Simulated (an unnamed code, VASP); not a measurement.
Given: the input of a run of VASP 6.6.1 on ZrH.

Contents of INCAR:

```
SYSTEM = ZrH
  ALGO = Normal
  EDIFF = 1E-7
  ENCUT = 520
  GGA = PE
  ISIF = 2
  ISMEAR = -1
  LASPH = .True.
  LCHARG = .False.
  LREAL = .False.
  LWAVE = .False.
  NBANDS = 21
  NELM = 60
  PREC = Accurate
  SIGMA = 0.05
```

Contents of KPOINTS:

```
k-points
0
Gamma
  8 8 6
  0 0 0
```

The input POSCAR:

```
ZrH
1.0
    3.2854649040      0.0000000000      0.0000000000
    0.0000000000      3.2854649040      0.0000000000
    0.0000000000      0.0000000000      5.0131127301
Zr H
2 2
Direct
    0.5000000000      0.0000000000      0.5000000000
    0.0000000000      0.5000000000      0.0000000000
    0.0000000000      0.0000000000      0.2500000000
    0.0000000000      0.0000000000      0.7500000000
```

Potentials or basis: VASP PAW PBE potentials, release 64 (Zr_sv, H).

Run with:

```bash
$ cat potpaw_PBE.64/Zr_sv/POTCAR potpaw_PBE.64/H/POTCAR > POTCAR
$ mpirun -np 1 vasp_std > vasp.out
```

Q: Set up the same calculation for the unnamed code. Potentials there: unnamed-code PAW.

A: As run (the cutoff follows the program's own potentials):

input.yaml

```yaml
crystal:
  lattice:
    - [3.285464904, 0.0, 0.0]
    - [0.0, 3.285464904, 0.0]
    - [0.0, 0.0, 5.0131127301]
  atoms:
    - { symbol: Zr, position: [0.5, 0.0, 0.5] }
    - { symbol: Zr, position: [0.0, 0.5, 0.0] }
    - { symbol: H, position: [0.0, 0.0, 0.25] }
    - { symbol: H, position: [0.0, 0.0, 0.75] }
hamiltonian:
  xc: pbe
  pseudopotentials: { kind: paw }
kpoints:
  mp_grid: { grid: [8, 8, 6] }
scf:
  occupations: { method: fermi_dirac, width: 0.05 }
output:
  forces: true
  stress: true
  eigenvalues: true
```

Potentials or basis: unnamed-code PAW.

Run with:

```bash
$ dft run input.yaml --threads 2 --pin off --max-ram 5120MiB --backend cpu --events-out ev --progress --plain --runs-dir out
```

Both were run:

|  | VASP | unnamed code | unnamed code less VASP |
| --- | --- | --- | --- |
| gap on the k mesh at the Fermi level (eV) | none | none | - |
| pressure (GPa) | -3.4 | -3.4 | +0.01 |
| largest component of the traceless stress (GPa) | 0.69 | 0.69 | +0.004 |

A gap of «none» marks a metal or a gap that the smearing closes.

Run times:

|  | VASP | unnamed code |
| --- | --- | --- |
| wall time | not given | 1.1 s |
| run on | 1 core | 2 threads |
| processor | Intel Xeon Platinum 8488C (Sapphire Rapids) | Intel Xeon Platinum 8375C (Ice Lake) |
| launch command | `mpirun -np 1 vasp_std > vasp.out` | `dft run input.yaml --threads 2 --pin off --max-ram 5120MiB --backend cpu --events-out ev --progress --plain --runs-dir out` |

Each run was timed once on a shared host, so it is rough. A time includes anything else that the run computed. The unnamed code was a development build. These times show the scale of the cost.
